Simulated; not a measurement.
MgF2: strain and displacement

```yaml
crystal:
  lattice:
    - [4.62130, 0.00000, 0.00000]
    - [0.00000, 4.62130, 0.00000]
    - [0.00000, 0.00000, 3.01590]
  atoms:
    - { symbol: Mg, position: [0.00000, 0.00000, 0.00000] }
    - { symbol: Mg, position: [0.50000, 0.50000, 0.50000] }
    - { symbol: F, position: [0.30280, 0.30280, 0.00000] }
    - { symbol: F, position: [0.19720, 0.80280, 0.50000] }
    - { symbol: F, position: [0.69720, 0.69720, 0.00000] }
    - { symbol: F, position: [0.80280, 0.19720, 0.50000] }
```

Atom numbers follow the list: Mg1, Mg2, F3, F4, F5, F6.

The cell comes from COD entry 9007534, which wasn't checked; take it as a given geometry.

Method: DFT, PBE, all-electron LAPW, scalar-relativistic.

Numerical set-up: a Γ-centred 5×5×7 k mesh, Fermi–Dirac smearing of 0.02 eV, basis error target 1 meV/atom, no spin polarisation.

The unchanged cell is at 6.25 GPa.

Semilocal functionals give too small gaps.

x, y and z are the Cartesian axes of the cell as listed; fractional coordinates follow a strain, and an engineering shear is twice the off-diagonal strain component.

Task: One change gave: energy change under 1 meV/atom; stress change (xx, yy, zz, yz, xz, xy) 0.04, 0.04, 0.04, 0.71, 0.71, 1.05 GPa, compression positive; change of the force on F3 (0.003, 0.003, -0.068) eV/Å; gap on the k mesh 7.23 → 7.23 eV. Which change was it?
A. equal xy, yz and zx engineering shear strains of +2 %
B. equal xy, yz and zx engineering shear strains of +3 %
C. equal xy, yz and zx engineering shear strains of +1 %
D. equal xy, yz and zx engineering shear strains of -1 %
E. equal xy, yz and zx engineering shear strains of -3 %
F. equal xy, yz and zx engineering shear strains of -2 %

Result: D. For equal xy, yz and zx engineering shear strains of -3 %: energy change +8 meV/atom; stress change (xx, yy, zz, yz, xz, xy) 0.33, 0.33, 0.35, 2.21, 2.21, 3.24 GPa, compression positive; change of the force on F3 (-0.002, -0.002, -0.221) eV/Å; gap on the k mesh 7.23 → 7.22 eV. For equal xy, yz and zx engineering shear strains of +2 %: energy change +3 meV/atom; stress change (xx, yy, zz, yz, xz, xy) 0.15, 0.15, 0.14, -1.36, -1.36, -2.04 GPa, compression positive; change of the force on F3 (-0.017, -0.017, 0.124) eV/Å; gap on the k mesh 7.23 → 7.22 eV. For equal xy, yz and zx engineering shear strains of -2 %: energy change +4 meV/atom; stress change (xx, yy, zz, yz, xz, xy) 0.15, 0.15, 0.15, 1.45, 1.45, 2.13 GPa, compression positive; change of the force on F3 (0.003, 0.003, -0.141) eV/Å; gap on the k mesh 7.23 → 7.22 eV. For equal xy, yz and zx engineering shear strains of +1 %: energy change under 1 meV/atom; stress change (xx, yy, zz, yz, xz, xy) 0.04, 0.04, 0.04, -0.69, -0.69, -1.03 GPa, compression positive; change of the force on F3 (-0.007, -0.007, 0.064) eV/Å; gap on the k mesh 7.23 → 7.23 eV. For equal xy, yz and zx engineering shear strains of +3 %: energy change +7 meV/atom; stress change (xx, yy, zz, yz, xz, xy) 0.33, 0.33, 0.31, -2.01, -2.01, -3.02 GPa, compression positive; change of the force on F3 (-0.031, -0.031, 0.181) eV/Å; gap on the k mesh 7.23 → 7.22 eV.

Run times: 7 timed runs behind this (inputs of 6 atoms) took 15 to 33 s of wall time each (median 16 s), on 2 threads of Arm Neoverse V1 or Intel Xeon 6975P-C (Granite Rapids). Launch command: `dft run input.yaml --threads 2 --pin off --max-ram 6144MiB --backend cpu --events-out ev --progress --plain --runs-dir out`. The hosts were shared with other jobs. The program was a development build.
